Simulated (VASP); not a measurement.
The system is Mg2SnO4.

```xyz
14
Lattice="0.0000 4.3399 4.3399 4.3399 0.0000 4.3399 4.3399 4.3399 0.0000" Properties=species:S:1:pos:R:3 pbc="T T T"
Mg    3.2550    3.2550    1.0850
Mg    1.0850    1.0850    1.0850
Mg    1.0850    3.2550    3.2550
Mg    3.2550    1.0850    3.2550
Sn    6.5099    6.5099    6.5099
Sn    4.3399    4.3399    4.3399
O     5.3578    7.6620    5.3578
O     7.6620    5.3578    5.3578
O     7.6620    7.6620    7.6620
O     5.4921    5.4921    3.1878
O     5.3578    5.3578    7.6620
O     5.4921    3.1878    5.4921
O     3.1878    5.4921    5.4921
O     3.1878    3.1878    3.1878
```

The cell comes from a database or a generator and needn't be the stable form of this composition.

Base run:

* Program: VASP 6.6.1
* Functional: r2SCAN
* Potentials or basis: VASP PAW PBE potentials, release 64 (Mg, Sn_d, O)
* Cutoff: 520 eV
* k mesh: 5 × 5 × 5
* Occupations: fermi-dirac, width 0.02 eV
* Spin: no spin polarisation

Its results: band gap on the k mesh 2.48 eV, direct; pressure -6.0 GPa; largest force 0.145 eV/Å.

Problem. The run is repeated on the same cell with these changes: functional from r2SCAN to PBE. What comes out?

Solution. Band gap on the k mesh 1.89 eV, direct; pressure -0.6 GPa; largest force 0.047 eV/Å.

r2SCAN gives the wider gap, since meta-GGAs in the generalised Kohn-Sham scheme recover part of the derivative discontinuity.

Caveats: spin-orbit coupling is left out, which moves the levels of the heavy elements; the PAW data sets were made with another functional, which shifts forces and pressure a little (some runs).

Run times: of two timed runs behind this (inputs of 14 atoms), the shorter needed 94 s of wall time and the longer 7.3 min, on one MPI rank of Intel Xeon 6975P-C (Granite Rapids). Launch command: `mpirun -np 1 vasp_std > vasp.out`. The hosts were shared with other jobs.
